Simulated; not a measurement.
# InTe: the effect of functional

Crystal: InTe.

```
CELL_PARAMETERS angstrom
3.85630 0.00000 0.00000
0.00000 3.85630 0.00000
0.00000 0.00000 3.85630
ATOMIC_POSITIONS crystal
Te 0.50000 0.50000 0.50000
In 0.00000 0.00000 0.00000
```

The cell comes from a database or a generator and needn't be the stable form of this composition.

The cell isn't the ideal one: volume scaled by 0.98.

Alike in all runs:

```yaml
Program: an electronic-structure code
Task: single point
Potentials_or_basis: built-in PAW
Cutoff: "420 eV (not typed: the program's choice for these potentials)"
k_mesh: 7 × 7 × 7
Occupations: fermi-dirac, width 0.05 eV
Spin: no spin polarisation
```

```csv
functional,pressure (GPa)
LDA,?
PBE,0.9
PBEsol,-2.0
```

**Question.** What does the run with functional LDA give?

**Answer.** Pressure -3.1 GPa.

Caveats: the PAW data sets come from PBE, with cores solved anew for the run's functional, which leaves a small shift of forces and pressure (some runs).

Wall times with 2 atoms in the input: PBEsol single point, 1.7 s; PBE single point, 1.7 s; LDA single point, 1.7 s. They ran on 2 threads of Intel Xeon at 2.5 GHz (Skylake/Cascade Lake). This isn't a like-for-like benchmark. The hosts were shared, and the program was a development build.
